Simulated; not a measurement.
Crystal: Cu2O (Cuprite).

```
CELL_PARAMETERS angstrom
4.26000 0.00000 0.00000
0.00000 4.26000 0.00000
0.00000 0.00000 4.26000
ATOMIC_POSITIONS crystal
Cu 0.75000 0.25000 0.75000
Cu 0.75000 0.75000 0.25000
Cu 0.25000 0.75000 0.75000
Cu 0.25000 0.25000 0.25000
O 0.50000 0.50000 0.50000
O 0.00000 0.00000 0.00000
```

- Program: an electronic-structure code
- Task: relaxation of cell and atoms
- Functional: PBEsol
- Potentials or basis: built-in PAW
- Cutoff: 420 eV (not typed: the program's choice for these potentials)
- k mesh: 6 × 6 × 6
- Occupations: fermi-dirac, width 0.05 eV
- Spin: no spin polarisation

At the start: volume 12.88 Å³/atom.

Q: How do energy, volume and symmetry change on relaxing?

A: It ends after 7 steps and the volume is 12.55 Å³/atom (-2.6 %); space group Pn-3m (No. 224, to 0.05 Å).

The path:
| step | energy change (eV) | largest force (eV/Å) | volume (Å³) |
| --- | --- | --- | --- |
| 1 | 0.0000 | 0.0000 | 77.31 |
| 2 | -0.0173 | 0.0000 | 76.36 |
| 3 | -0.0256 | 0.0000 | 75.30 |
| 4 | -0.0255 | 0.0000 | 75.34 |
| 5 | -0.0212 | 0.0000 | 75.34 |
| 6 | -0.0213 | 0.0000 | 75.29 |
| 7 | -0.0210 | 0.0000 | 75.29 |

Final structure:
```
Cu O
1.0
     4.22266    0.00000    0.00000
     0.00000    4.22266    0.00000
     0.00000    0.00000    4.22266
Cu O
4 2
Direct
  0.75000 0.25000 0.75000
  0.75000 0.75000 0.25000
  0.25000 0.75000 0.75000
  0.25000 0.25000 0.25000
  0.50000 0.50000 0.50000
  0.00000 0.00000 0.00000
```

Caveat: the plane-wave basis is chosen anew once the cell has moved, so the energies of steps on either side of that aren't comparable; the pressure holds a Pulay correction of +0.4 GPa for the finite cutoff; the PAW data sets come from PBE, with cores solved anew for the run's functional, which leaves a small shift of forces and pressure.

Run time: the PBEsol cell relaxation behind this (6 atoms in its input) took 36 s of wall time on 2 threads of Intel Xeon at 2.5 GHz (Skylake/Cascade Lake), with a peak memory of 0.43 GiB. Command: `dft run input.yaml --threads 2 --pin off --max-ram 5632MiB --backend cpu --events-out ev --progress --plain --runs-dir out`. The host was shared with other jobs. The program was a development build.
